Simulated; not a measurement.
**Debugging a calculation of MnGa4**

Intended: MnGa4, r2SCAN, plane waves and PAW. The input:

```yaml
crystal:
  lattice:
    - [-2.77186439, 2.77186439, 2.77186439]
    - [2.77186439, -2.77186439, 2.77186439]
    - [2.77186439, 2.77186439, -2.77186439]
  atoms:
    - { symbol: Mn, position: [0.0, 0.0, 0.0] }
    - { symbol: Ga, position: [0.0, 0.0, 0.5] }
    - { symbol: Ga, position: [0.0, 0.5, 0.0] }
    - { symbol: Ga, position: [0.5, 0.0, 0.0] }
    - { symbol: Ga, position: [0.5, 0.5, 0.5] }
basis:
  ecutwfc: 500
kpoints:
  mp_grid: { grid: [10, 10, 10] }
hamiltonian:
  xc: r2scan
scf:
  occupations: { method: gaussian, width: 0.1 }
output:
  forces: true
  stress: true
  eigenvalues: true
```

Command:

```bash
dft run input.yaml --threads 1 --pin off --max-ram 2560MiB --backend cpu --events-out ev --progress --plain --runs-dir out
```

The program printed (HF is the Harris–Foulkes energy, dr2 the density residual in eV):

```text
Pseudopotential: Mn, paw, valence charge 15, recommended cutoff 500 eV (meta_gga)
Pseudopotential: Ga, paw, valence charge 13, recommended cutoff 500 eV (meta_gga)
Crystal: 5 atoms, lattice volume = 85.188 Å³
Basis set: ecut = 500 eV, 2171 PW (Γ), exchange–correlation on 144×144×144 points (64 copies of the dense FFT grid, shifted against one another)
Bands: 41, of which v1, the nominal top of the filled ones, is band 34 counted from 1 (33 counted from 0)
Symmetry: 48 space group operations
Space group: Im-3m (ITA 229), of the structure as read, at distance tolerance 4.4e-5 Å
k-points: 47 of 1000
PAW frozen core: Mn, regenerated for the run's functional (the file was generated under x = pbe(κ = 0.804, μ = 0.2195), c = pbe(β = 0.0667))
PAW frozen core: Ga, regenerated for the run's functional (the file was generated under x = pbe(κ = 0.804, μ = 0.2195), c = pbe(β = 0.0667))
Initial density: superposition of atomic densities, corrected by the library's trained network
SCF iter   1: HF=-19065.493365 eV  Δρ=3.32e-2  dr2=1.14e0  dr2_τ=3.32e-2
SCF iter   2: HF=-19065.842817 eV  Δρ=7.79e-2  dr2=5.46e0  dr2_τ=4.69e-2  recentre
SCF iter   3: HF=-19065.491805 eV  Δρ=7.00e-3  dr2=3.88e-2  dr2_τ=2.70e-4
SCF iter   4: HF=-19065.494433 eV  Δρ=5.13e-3  dr2=1.68e-2  dr2_τ=2.36e-4
   ...
SCF iter   9: HF=-19065.494351 eV  Δρ=2.81e-5  dr2=7.99e-7  dr2_τ=8.16e-9
SCF iter  10: HF=-19065.494351 eV  Δρ=1.08e-5  dr2=1.19e-7  dr2_τ=1.79e-9
SCF iter  11: F=-19065.494351 eV  HF=-19065.494351 eV  Δρ=3.37e-6  dr2=1.18e-8  dr2_τ=1.28e-10
SCF 1 converged in 11 iterations: F = -19065.494351 eV  dr2 = 1.18e-8
SCF converged after 11 iterations
Free energy (F): -19065.494351 eV
E sigma→0 (E₀):  -19065.485330 eV
Entropy (-TS):   -0.018041 eV (-3.608 meV/atom)
Fermi energy:    11.220511 eV
--- Forces (eV/Å), atoms counted from 1 ---
  atom   1  Mn    -0.00000000     0.00000000    -0.00000000
  atom   2  Ga     0.00000000     0.00000000     0.00000000
  atom   3  Ga     0.00000000    -0.00000000     0.00000000
  atom   4  Ga     0.00000000     0.00000000     0.00000000
  atom   5  Ga     0.00000000     0.00000000     0.00000000
--- Stress (GPa, compression-positive) ---
       -1.013335       0.000000       0.000000
       -0.000000      -1.013335       0.000000
       -0.000000      -0.000000      -1.013335
  P = ⅓ Tr σ = -1.0133 GPa (-10.133 kbar)
```

Task: Which fault does the input hold?
A. No empty bands beside a smearing
B. An unconverged density accepted at the iteration limit
C. A Hubbard U on a shell that the atom lacks
D. An atom left out of the cell, with fixed occupations
E. No spin polarisation on a magnet

Result: E. Without spin the run can't find the magnetic state. The cure is spin polarisation with moments.

Mended input, as a difference:

```diff
 crystal:
   atoms:
-    - { symbol: Mn, position: [0.0, 0.0, 0.0] }
+    - { symbol: Mn, position: [0.0, 0.0, 0.0], spin: 1.24 }
+magnetization:
+  spin_polarized: true
```

Result of the mended run: a pressure of 0.18 GPa, no gap, site moments (μB) Mn +1.14. The faulty run's energy lay 28.8 meV per atom higher.

Time of the mended run: 95 s on 1 thread of Arm Neoverse V1, with other jobs on the host, peak memory 0.79 GiB.